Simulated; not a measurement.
## Notes on LuBi$_{2}$ClO$_{4}$

```
Cl Lu O Bi
1.0
     3.82477    0.00000    0.00000
     0.00000    3.82477    0.00000
     0.00000    0.00000    8.85963
Cl Lu O Bi
1 1 4 2
Direct
  0.00000 0.00000 0.50000
  0.00000 0.00000 0.00000
  0.50000 0.00000 0.84800
  0.00000 0.50000 0.84800
  0.50000 0.00000 0.15200
  0.00000 0.50000 0.15200
  0.50000 0.50000 0.71930
  0.50000 0.50000 0.28070
```

The numbers come from plane-wave PAW DFT: PBE, no spin polarisation, 420 eV, 7×7×3 Γ-centred k points, fermi-dirac occupations (width 0.1 eV). Nothing was relaxed.

(1) Is the cell too large or too small?

(2) What is the character of the valence top and the conduction bottom?

(3) Which atom feels the largest force, and which way?

(4) Describe some of the short contacts.

(5) How is the charge shared?

(6) Is it stable against the elements?

(7) Metal or insulator? Give the gap.

Origin: a database entry at a rescaled volume. Caveats: no spin-orbit coupling, which can shift this gap by tenths of an eV.

## Answers

(1) The pressure is 3.7 GPa (compression positive), so with the atoms held at these fractions the cell would first expand.

(2) Within 0.7 eV of the edges, the states project mainly on O p (72 %) below the gap and on Bi p (67 %) above it.

(3) The largest is on Bi7 (and as large on other atoms): 0.07 eV/Å, components (0.00, 0.00, -0.07). It makes 121° with the line to a nearest neighbour, O3 at 2.23 Å.

(4) O–Bi at 2.23 Å: least valence density 0.56 e/Å³ and ELF 0.26 there. Lu–O at 2.34 Å: least valence density 0.37 e/Å³ and ELF 0.14 there. Cl–Bi at 3.33 Å: least valence density 0.10 e/Å³ and ELF 0.10 there, a closed-shell (ionic or weak) contact. These are pseudo-fields; inside the PAW spheres they differ from the all-electron ones.

(5) Bader charges in e: Lu +2.21, Bi +1.79, Cl -0.75, O -1.26. In the mean Lu gives up most and O takes most.

(6) -1.99 eV an atom against the elements' usual phases (free molecules for gases, crystals otherwise, with no correction for O₂ or N₂), so it is bound against them; other compounds may still compete. Relaxing would lower it.

(7) The gap is 1.24 eV, indirect (the least direct gap found is 1.60 eV).

Time and hardware: the run behind this (8 atoms in its input) took 68 s of wall time on one thread (processor not recorded). The program was a development build.
